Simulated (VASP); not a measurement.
# CdO (Monteponite) (Fm-3m) in VASP: settings compared

Aim: see how the results for CdO (Monteponite) move with the level of theory and the settings. Levels: PBE, PBE+D3, PBE+D3(BJ), PBE+D4. Tasks: single point, relaxation of cell and atoms.

All numbers are computed with VASP 6.6.1; they aren't measurements. Logs are shortened: lines on timing, memory, paths and dates and some standing lists are left out, and cuts for length are marked.

### Step 1. Starting point

It takes space group Fm-3m (No. 225, cubic). The conventional cell has a = 4.699 Å, b = 4.699 Å, c = 4.699 Å, α = 90.00°, β = 90.00°, γ = 90.00°. Around Cd (site symmetry m-3m) lie 6 O at 2.35 Å. O (site symmetry m-3m) has 6 Cd at 2.35 Å as nearest neighbours.

### Step 2. Single point, PBE

The input, INCAR:

```
SYSTEM = CdO
ALGO = Normal
EDIFF = 1E-7
ENCUT = 520
GGA = PE
ISIF = 2
ISMEAR = 0
LASPH = .TRUE.
LCHARG = .FALSE.
LREAL = .FALSE.
LWAVE = .FALSE.
NELM = 100
PREC = Accurate
SIGMA = 0.028000000000000004
```

The input, KPOINTS:

```
k-points
0
G
  10 10 10
  0 0 0
```

The input, POSCAR:

```
CdO
1.0
    0.0000000000      2.3495000000      2.3495000000
    2.3495000000      0.0000000000      2.3495000000
    2.3495000000      2.3495000000      0.0000000000
Cd O
1 1
Direct
    0.0000000000      0.0000000000      0.0000000000
    0.5000000000      0.5000000000      0.5000000000
```

Potentials or basis: VASP PAW PBE potentials, release 64 (Cd, O).

Run with:

```sh
> cat potpaw_PBE.64/Cd/POTCAR potpaw_PBE.64/O/POTCAR > POTCAR
> mpirun -np 1 vasp_std > vasp.out
```

OUTCAR:

```text
SYSTEM = CdO
   EDIFF = 1E-7
   ENCUT = 520
   GGA = PE
   ISIF = 2
   ISMEAR = 0
   LASPH = .TRUE.
   LREAL = .FALSE.
   NELM = 100
   PREC = Accurate

 ion  position               nearest neighbor table
   1  0.000  0.000  0.000-   2 2.35   2 2.35   2 2.35   2 2.35   2 2.35   2 2.35
   2  0.500  0.500  0.500-   1 2.35   1 2.35   1 2.35   1 2.35   1 2.35   1 2.35

  LATTYP: Found a face centered cubic cell.
 ALAT       =     4.6990000000

  Lattice vectors:

 A1 = (   0.0000000000,   2.3495000000,   2.3495000000)
 A2 = (   2.3495000000,   0.0000000000,   2.3495000000)
 A3 = (   2.3495000000,   2.3495000000,   0.0000000000)

Analysis of symmetry for initial positions (statically):
=====================================================================
 Subroutine PRICEL returns:
 Original cell was already a primitive cell.

 Routine SETGRP: Setting up the symmetry group for a
 face centered cubic supercell.

 Subroutine GETGRP returns: Found 48 space group operations
 (whereof 48 operations were pure point group operations)
 out of a pool of 48 trial point group operations.

The static configuration has the point symmetry O_h .

Analysis of symmetry for dynamics (positions and initial velocities):
=====================================================================
 Subroutine PRICEL returns:
 Original cell was already a primitive cell.

 Routine SETGRP: Setting up the symmetry group for a
 face centered cubic supercell.

 Subroutine GETGRP returns: Found 48 space group operations
 (whereof 48 operations were pure point group operations)
 out of a pool of 48 trial point group operations.

The dynamic configuration has the point symmetry O_h .

 Subroutine INISYM returns: Found 48 space group operations
 (whereof 48 operations are pure point group operations),
 and found     1 'primitive' translations

----------------------------------------------------------------------------------------

                                     Primitive cell

  volume of cell :      25.9392

  direct lattice vectors                    reciprocal lattice vectors
     0.000000000  2.349500000  2.349500000    -0.212811236  0.212811236  0.212811236
     2.349500000  0.000000000  2.349500000     0.212811236 -0.212811236  0.212811236
     2.349500000  2.349500000  0.000000000     0.212811236  0.212811236 -0.212811236

  length of vectors
     3.322694765  3.322694765  3.322694765     0.368599874  0.368599874  0.368599874

  position of ions in fractional coordinates (direct lattice)
     0.000000000  0.000000000  0.000000000
     0.500000000  0.500000000  0.500000000

  ion indices of the primitive-cell ions
   primitive index   ion index
                 1           1
                 2           2

----------------------------------------------------------------------------------------

 KPOINTS: k-points

Automatic generation of k-mesh.
 Grid dimensions read from file:
 generate k-points for:   10   10   10

 Generating k-lattice:

  Cartesian coordinates                     Fractional coordinates (reciprocal lattice)
    -0.021281124  0.021281124  0.021281124     0.100000000  0.000000000  0.000000000
     0.021281124 -0.021281124  0.021281124     0.000000000  0.100000000  0.000000000
     0.021281124  0.021281124 -0.021281124     0.000000000  0.000000000  0.100000000

  Length of vectors
     0.036859987  0.036859987  0.036859987

  Shift w.r.t. Gamma in fractional coordinates (k-lattice)
     0.000000000  0.000000000  0.000000000

 Subroutine IBZKPT returns following result:
 ===========================================

 Found     47 irreducible k-points:

 Following reciprocal coordinates:
            Coordinates               Weight
  0.000000  0.000000  0.000000      1.000000
  0.100000  0.000000  0.000000      8.000000
  0.200000  0.000000  0.000000      8.000000
  0.300000  0.000000  0.000000      8.000000
  0.400000  0.000000  0.000000      8.000000
  0.500000  0.000000  0.000000      4.000000
[... 16 lines left out ...]
  0.300000  0.300000  0.000000      6.000000
  0.400000  0.300000  0.000000     24.000000
 [... further k-points ...]
   k-points           NKPTS =     47   k-points in BZ     NKDIM =     47   number of bands    NBANDS=     13
   number of dos      NEDOS =    301   number of ions     NIONS =      2
   total plane-waves  NPLWV =  21952
   dimension x,y,z NGX =    28 NGY =   28 NGZ =   28
   dimension x,y,z NGXF=    56 NGYF=   56 NGZF=   56
   ions per type =               1   1
   NGX,Y,Z   is equivalent  to a cutoff of  14.01, 14.01, 14.01 a.u.
   NGXF,Y,Z  is equivalent  to a cutoff of  28.02, 28.02, 28.02 a.u.
 SYSTEM =  CdO
   PREC   = accura    normal or accurate (medium, high low for compatibility)
   ISTART =      0    job   : 0-new  1-cont  2-samecut
   ICHARG =      2    charge: 1-file 2-atom 10-const
   ISPIN  =      1    spin polarized calculation?
   LNONCOLLINEAR =      F non collinear calculations
   LSORBIT =      F    spin-orbit coupling
   LASPH  =      T    aspherical Exc in radial PAW
   ENCUT  =  520.0 eV  38.22 Ry    6.18 a.u.   6.18  6.18  6.18*2*pi/ulx,y,z
   NELM   =    100;   NELMIN=  2; NELMDL= -5     # of ELM steps
   EDIFF  = 0.1E-06   stopping-criterion for ELM
   LREAL  =      F    real-space projection
   EDIFFG = 0.1E-05   stopping-criterion for IOM
   NSW    =      0    number of steps for IOM
   IBRION =     -1    ionic relax: 0-MD 1-quasi-New 2-CG
   NFREE  =      0    steps in history (QN), initial steepest desc. (CG)
   ISIF   =      2    stress and relaxation
   ISYM   =      2    0-nonsym 1-usesym 2-fastsym
   POTIM  = 0.5000    time-step for ionic-motion
   TEBEG  =    0.0;   TEEND  =   0.0 temperature during run
   PSTRESS=    0.0 pullay stress
   NELECT =      18.0000    total number of electrons
   NUPDOWN=      -1.0000    fix difference up-down
   EMIN   =  10.00;   EMAX   =-10.00  energy-range for DOS
   EFERMI =   0.00;   METHOD = LEGACY
   ISMEAR =     0;   SIGMA  =   0.03  broadening in eV -4-tet -1-fermi 0-gaus
   EFERMI_NEDOS =   21; number of points for ismear=-14 and -15
   IALGO  =     38    algorithm
   IMIX   =      4    mixing-type and parameters
     AMIX     =   0.40;   BMIX     =  1.00
     AMIX_MAG =   1.60;   BMIX_MAG =  1.00
  volume/ion in A,a.u.               =      12.97        87.52
  Fermi-wavevector in a.u.,A,eV,Ry     =   1.449373  2.738918 28.581522  2.100683
  Thomas-Fermi vector in A             =   2.567107
   LORBIT       =      0    0 simple, 1 ext, 2 COOP (PROOUT), +10 PAW based schemes
   GGA     = PE    functional components
   LHFCALC =     F    Hartree Fock is set to
   AEXX    =    0.0000 exact exchange contribution
   IVDW    =     0    specifies the selected vdW correction
   LEPSILON=     F    determine dielectric tensor
   LRPA    =     F    only Hartree local field effects (RPA)
 non-spin polarized calculation
 Gauss-broadening in eV      SIGMA  =   0.03
  energy-cutoff  :      520.00
  volume of cell :       25.94
 maximum number of plane-waves:       725
 NGX is ok and might be reduce to    28
   NGX = 13   NGY = 13   NGZ = 13

 number of electron      18.0000002 magnetization

 Free energy of the ion-electron system (eV)
  ---------------------------------------------------
  ext. energy  EPLUGINS =         0.00000000
  ---------------------------------------------------
  free energy    TOTEN  =        -7.69646036 eV

  energy without entropy =       -7.69639304  energy(sigma->0) =       -7.69642670

 E-fermi :   2.0627     XC(G=0): -11.6986

 val. band max:        2.0396191573   @ k =   0.5000   0.0000   0.0000
 cond. band min:       2.6427399517   @ k =   0.1000   0.0000   0.0000
 fundamental gap:      0.6031207944
 Fermi energy:         2.0626868092

 k-point     1 :       0.0000    0.0000    0.0000
  band No.  band energies     occupation
      1     -15.3284      2.00000
      2      -4.6658      2.00000
      3      -4.6658      2.00000
      4      -4.6658      2.00000
      5      -4.3595      2.00000
      6      -4.3595      2.00000
      7       0.7103      2.00000
      8       0.7103      2.00000
      9       0.7103      2.00000
     10       1.6119      2.00000
     11      17.0308      0.00000
     12      19.0742      0.00000
     13      19.0742      0.00000

 k-point     2 :       0.1000    0.0000    0.0000
  band No.  band energies     occupation
      1     -15.2591      2.00000
      2      -4.7065      2.00000
      3      -4.6492      2.00000
      4      -4.6492      2.00000
      5      -4.4269      2.00000
      6      -4.4269      2.00000
      7      -0.1762      2.00000
      8       0.8477      2.00000
      9       0.8477      2.00000
     10       2.6427      0.00000
     11      15.7253      0.00000
     12      18.2370      0.00000
     13      18.2370      0.00000

 k-point     3 :       0.2000    0.0000    0.0000
  band No.  band energies     occupation
      1     -15.0723      2.00000
      2      -4.8608      2.00000
      3      -4.7646      2.00000
      4      -4.7646      2.00000
      5      -4.4228      2.00000
      6      -4.4228      2.00000
      7      -1.0944      2.00000
      8       1.1924      2.00000
      9       1.1924      2.00000
     10       4.0131      0.00000
     11      13.3884      0.00000
     12      16.7115      0.00000
     13      16.7115      0.00000

 k-point     4 :       0.3000    0.0000    0.0000
  band No.  band energies     occupation
      1     -14.8274      2.00000
      2      -5.1587      2.00000
      3      -5.0040      2.00000
      4      -5.0040      2.00000
      5      -4.2863      2.00000
      6      -4.2863      2.00000
      7      -1.6012      2.00000
      8       1.5982      2.00000
      9       1.5982      2.00000
     10       5.2492      0.00000
     11      11.3125      0.00000
     12      15.3032      0.00000
     13      15.3032      0.00000

 k-point     5 :       0.4000    0.0000    0.0000
  band No.  band energies     occupation
      1     -14.6161      2.00000
      2      -5.4814      2.00000
      3      -5.1898      2.00000
      4      -5.1898      2.00000
      5      -4.1611      2.00000
      6      -4.1611      2.00000
      7      -1.7550      2.00000
      8       1.9181      2.00000
      9       1.9181      2.00000
     10       6.1460      0.00000
     11       9.8813      0.00000
     12      14.3395      0.00000
     13      14.3395      0.00000
[... 257 lines left out ...]
 k-point    22 :      -0.2000    0.2000    0.0000
  band No.  band energies     occupation
      1     -14.7877      2.00000
      2      -5.1403      2.00000
      3      -5.0301      2.00000
      4      -4.8661      2.00000
      5      -4.4079      2.00000
      6      -4.1071      2.00000
      7      -1.2856      2.00000
      8       0.2862      2.00000
      9       1.9135      2.00000
     10       6.0176      0.00000
     11      12.0654      0.00000
     12      12.2699      0.00000
     13      15.5866      0.00000

 k-point    23 :       0.3000    0.3000    0.0000
  band No.  band energies     occupation
      1     -14.8215      2.00000
      2      -4.9698      2.00000
      3      -4.9202      2.00000
      4      -4.3075      2.00000
      5      -4.3075      2.00000
      6      -4.1858      2.00000
      7      -1.0378      2.00000
      8       0.2466      2.00000
      9       0.2466      2.00000
     10       6.1414      0.00000
     11      11.6205      0.00000
     12      13.8965      0.00000
     13      15.5655      0.00000

 k-point    24 :       0.4000    0.3000    0.0000
  band No.  band energies     occupation
      1     -14.7277      2.00000
      2      -5.0248      2.00000
      3      -4.7449      2.00000
      4      -4.3744      2.00000
      5      -4.1999      2.00000
      6      -4.0727      2.00000
      7      -1.4105      2.00000
      8       0.1808      2.00000
      9       0.2513      2.00000
     10       6.5072      0.00000
     11      10.8305      0.00000
     12      12.9386      0.00000
     13      15.3222      0.00000

 [... further k-points ...]

------------------------ aborting loop because EDIFF is reached ----------------------------------------

  FORCE on cell =-STRESS in cart. coord.  units (eV):
  Direction    XX          YY          ZZ          XY          YZ          ZX
  --------------------------------------------------------------------------------------
  -------------------------------------------------------------------------------------
  Total        1.2300036      1.2300036      1.2300036     -0.0000000      0.0000000      0.0000000
  in kB       75.9732336     75.9732336     75.9732336     -0.0000000      0.0000000      0.0000000
  external PRESSURE =      75.9732336 kB  Pullay stress =       0.0000000 kB

 VOLUME and BASIS-vectors are now :
 -----------------------------------------------------------------------------
  energy-cutoff  :      520.00
  volume of cell :       25.94
      direct lattice vectors                 reciprocal lattice vectors
     0.000000000  2.349500000  2.349500000    -0.212811236  0.212811236  0.212811236
     2.349500000  0.000000000  2.349500000     0.212811236 -0.212811236  0.212811236
     2.349500000  2.349500000  0.000000000     0.212811236  0.212811236 -0.212811236

 POSITION                                       TOTAL-FORCE (eV/Angst)
 -----------------------------------------------------------------------------------
      0.00000      0.00000      0.00000        -0.000000     -0.000000     -0.000000
      2.34950      2.34950      2.34950         0.000000      0.000000      0.000000
 -----------------------------------------------------------------------------------
    total drift:                                0.000000      0.000000      0.000000

  FREE ENERGIE OF THE ION-ELECTRON SYSTEM (eV)
  ---------------------------------------------------
  free  energy   TOTEN  =        -7.6964603619 eV

  energy  without entropy=       -7.6963930443  energy(sigma->0) =       -7.69642670
```

Run time: 13 s. Hardware: 1 thread of Intel Xeon 6975P-C (Granite Rapids), shared host; peak memory 0.16 GiB.

Results:

* Free energy: -7.6965 eV
* Pressure: 7.6 GPa
* Band gap on the k mesh: none (metal or under the smearing width)

Caveat: this crystal is a semiconductor, whose small gap the functional closes, so the metal is an error of the method.

### Step 3. Relaxation of cell and atoms, PBE+D3

The input, INCAR:

```
SYSTEM = CdO
  PREC = Accurate
  ENCUT = 600
  EDIFF = 1E-7
  ISMEAR = -1
  SIGMA = 0.05
  LREAL = .False.
  LASPH = .True.
  NELM = 100
  ALGO = Normal
  ISIF = 3
  LWAVE = .False.
  LCHARG = .False.
  GGA = PE
  IVDW = 11
  IBRION = 2
  NSW = 40
  EDIFFG = -0.01
```

The input, KPOINTS:

```
regular mesh
0
Gamma
  10 10 10
  0 0 0
```

POSCAR is that of step 2.

Potentials or basis: VASP PAW PBE potentials, release 64 (Cd, O).

Run with:

```sh
> cat potpaw_PBE.64/Cd/POTCAR potpaw_PBE.64/O/POTCAR > POTCAR
> mpirun -np 1 vasp_std > vasp.out
```

It took 22 s on 1 thread of Intel Xeon 6975P-C (Granite Rapids), shared host; peak memory 0.18 GiB.

The run converged. Its results:

```yaml
Free_energy: -8.1710 eV
Relaxed_volume: 13.48 Å³/atom
Relaxed_cell: a = 3.366 Å, b = 3.366 Å, c = 3.366 Å, α = 60.00°, β = 60.00°, γ = 60.00°
Space_group_after_relaxing_to_0.05_Å: Fm-3m (No. 225)
Energy_gained_by_relaxing: 8.0 meV/atom
Ionic_steps: 3
Pressure_after_relaxing: 0.0 GPa
Band_gap_on_the_k_mesh: none (metal or under the smearing width)
Dispersion_energy_per_atom: -0.222 eV
```

Step by step:
| step | energy change (eV) | largest force (eV/Å) | pressure (GPa) | volume (Å³) |
| --- | --- | --- | --- | --- |
| 1 | 0.0000 | 0.0000 | 5.27 | 25.94 |
| 2 | -0.0108 | 0.0000 | -2.69 | 27.58 |
| 3 | -0.0161 | 0.0000 | 0.00 | 26.95 |

Final structure:
```
CELL_PARAMETERS angstrom
0.00000 2.37977 2.37977
2.37977 0.00000 2.37977
2.37977 2.37977 0.00000
ATOMIC_POSITIONS crystal
Cd 0.00000 0.00000 0.00000
O 0.50000 0.50000 0.50000
```

Levels at points of the mesh, in eV from the Fermi level:
```
           k point  band 7  band 8  band 9  band 10  band 11  band 12
(0.00, 0.00, 0.00)   -1.36   -1.36   -1.36    -0.67    14.76    16.60
(0.50, 0.00, 0.00)   -3.89   -0.17   -0.17     4.26     6.88    11.59
(0.50, 0.50, 0.00)   -4.23   -2.29   -2.29     3.56     8.22    10.91
```

Caveat: pairwise dispersion overbinds metals, which lowers pressure and volume; this crystal is a semiconductor, whose small gap the functional closes, so the metal is an error of the method. Zero-point motion and thermal expansion aren't in these numbers.

[end of part 1 of 2]
